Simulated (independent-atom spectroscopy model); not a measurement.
**Data sheet for BaGaSnH from an independent-atom model**

Density 5.478 g/cm³ (from a cell in the Crystallography Open Database); formula mass 327 g/mol; mass fractions Ba 42.0 %, Ga 21.3 %, Sn 36.3 %, H 0.3 %.

**X-ray optical constants.** Computed refractive index n = 1 − δ + iβ (Henke tables, independent atoms, no near-edge structure). The attenuation length counts photoabsorption alone, and no critical angle is given where β exceeds 0.3 δ.

```csv
hν (eV),δ,β,attenuation length (μm),critical angle (°)
134,3.096e-02,1.538e-02,0.0479,–
277,5.125e-03,2.212e-03,0.161,–
676.8,9.862e-04,5.668e-04,0.257,–
1486.7,3.689e-04,1.559e-04,0.426,–
2293.2,1.684e-04,3.676e-05,1.17,1.05
6290,2.307e-05,3.983e-06,3.94,0.389
6403.8,2.238e-05,3.739e-06,4.12,0.383
```

The total electron density is 1.39 per Å³.

**Photon attenuation.** Computed as the mass-weighted sum of elemental attenuation coefficients from the Elam tables.

```
hν (keV)  μ/ρ (cm²/g)  half-value layer (mm)  photo (%)  coherent (%)  incoherent (%)
       5        457.4                0.00277       99.0           1.0             0.0
   8.048        240.6                0.00526       98.7           1.3             0.0
      15        61.83                 0.0205       97.2           2.6             0.1
   17.48        40.99                 0.0309       96.4           3.3             0.2
      43        15.36                 0.0824       96.8           2.5             0.7
   59.54        6.494                  0.195       94.7           3.5             1.8
    92.3        2.026                  0.625       89.1           5.4             5.6
     150       0.6020                   2.10       74.9           7.6            17.5
     300       0.1636                   7.73       38.8           7.7            53.5
     660      0.07590                   16.7       11.1           3.6            85.3
```

**Electron-excited X-ray lines.** Simulated for a thin foil from relativistic binary-encounter-Bethe cross sections with tabulated yields, Coster-Kronig feeding and branching; no absorption or detector response. Only a fixed set of main lines is modelled (Kα, Kβ; from Sc Lℓ, Lη, Lα, Lβ1-4,6,15, Lγ1-3; from Gd Mα and Mβ, which are rough), and Siegbahn partners within 80 eV are merged at their weighted mean. Lines under 0.5 % are left out.

Conditions: 200 keV beam, spectrum up to 20 keV.

Peaks as energy (keV) (assignment, relative intensity): 0.957 (Ga Lℓ, 5.1), 0.984 (Ga Lη, 2.1), 1.098 (Ga Lα1,2, 98.0), 1.125 (Ga Lβ1, 44.7), 1.193 (Ga Lβ3,4, 5.5), 3.045 (Sn Lℓ, 3.7), 3.272 (Sn Lη, 1.2), 3.443 (Sn Lα1,2, 100.0), 3.663 (Sn Lβ1, 42.3), 3.734 (Sn Lβ3,4, 17.7), 3.792 (Sn Lβ6, 0.76), 3.905 (Sn Lβ2,15, 11.8), 3.954 (Ba Lℓ, 3.6), 4.132 (Sn Lγ1, 5.1), 4.331 (Ba Lη, 1.2), 4.376 (Sn Lγ2,3, 3.5), 4.465 (Ba Lα1,2, 94.4), 4.827 (Ba Lβ1, 42.1), 4.897 (Ba Lβ3,4, 16.6), 4.994 (Ba Lβ6, 0.82), 5.157 (Ba Lβ2,15, 14.9), 5.531 (Ba Lγ1, 6.8), 5.804 (Ba Lγ2,3, 3.8), 9.243 (Ga Kα1,2, 90.3), 10.263 (Ga Kβ1,3, 12.7).
